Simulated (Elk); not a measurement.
# Au: largest V_zz against volume scale

All-electron APW+lo DFT of a crystal at fixed atoms, scaled to volume_scale times the given cell; pressure positive in compression, energy less spherical unpolarised free atoms, largest_vzz the field gradient of largest size among the nuclei. The results are calculated, by Elk 11.2.3 patched.

The cell before it is scaled or strained (space group P6_3/mmc, No. 194):
```
CELL_PARAMETERS angstrom
2.90000 0.00000 0.00000
-1.45000 2.51150 0.00000
0.00000 0.00000 4.88000
ATOMIC_POSITIONS crystal
Au 0.33333 0.66667 0.75000
Au 0.66667 0.33333 0.25000
```

Settings of every row: method all-electron APW+lo; functional PBE; relativity scalar; k mesh 11x11x6; filling fermi-dirac; smearing width 0.0816 eV; radius times cutoff 8; density cutoff 16 1/bohr; wave l max 10; potential l max 7; inner l max 3; radial mesh scale 2; empty states per atom 8; radial step 4; loop limit 120; point nuclei yes; added local orbitals none.

Atom:
```csv
element,start moment (sign of the seed field),sphere radius (Å)
Au,0,1.3388
Au,0,1.3388
```

Limits: field gradient without spin-orbit coupling on heavy atoms; no gap: field gradients move with the k mesh; no spin-orbit coupling on heavy atoms.

```csv
row,volume scale,V (Å³/atom),largest V_zz (1e21 V/m^2)
1,0.94,16.705,2.066
2,0.9405,16.714,2.063
3,0.96,17.061,1.965
4,0.97,17.238,1.923
5,0.98,17.416,1.876
6,1,17.771,1.773
7,1.01,17.949,?
8,1.02,18.127,1.66
9,1.03,18.305,1.601
10,1.04,18.482,1.541
11,1.06,18.838,1.413
```

Question: what largest V_zz should row 7 give?

Worked fit of largest V_zz. Take t = volume scale − 0.99. The shown rows have t = -0.05, -0.0495, -0.03, -0.02, -0.01, 0.01, 0.03, 0.04, 0.05, 0.07. Least squares give largest V_zz = 1.8235 − 5.229 × t − 8.73 × t² 1e21 V/m^2; a straight line predicts inner rows, each left out in turn, worse (root mean square 0.012 against 0.0038 1e21 V/m^2). The rows lie off it by 0.003, 0.002, -0.008, -0.002, 0.001, 0.003, 0.001, 0.001, 0.001, -0.002 (root mean square 0.0031 1e21 V/m^2). The withheld row has t = 0.02, so the fit gives 1.8235 − 5.229 × (0.02) − 8.73 × (0.02)² = 1.715 1e21 V/m^2.

The calculation gave 1.715 1e21 V/m^2. The fit meets it to the printed digit.

Time and hardware: 11 timed runs behind this (inputs of 2 atoms) took 73 s to 2.1 min of wall time each (median 83 s), on one thread of Arm Neoverse N1 (where recorded). Launch command of the longest: `OMP_NUM_THREADS=1 elk`. Some hosts were shared, so the times are rough.
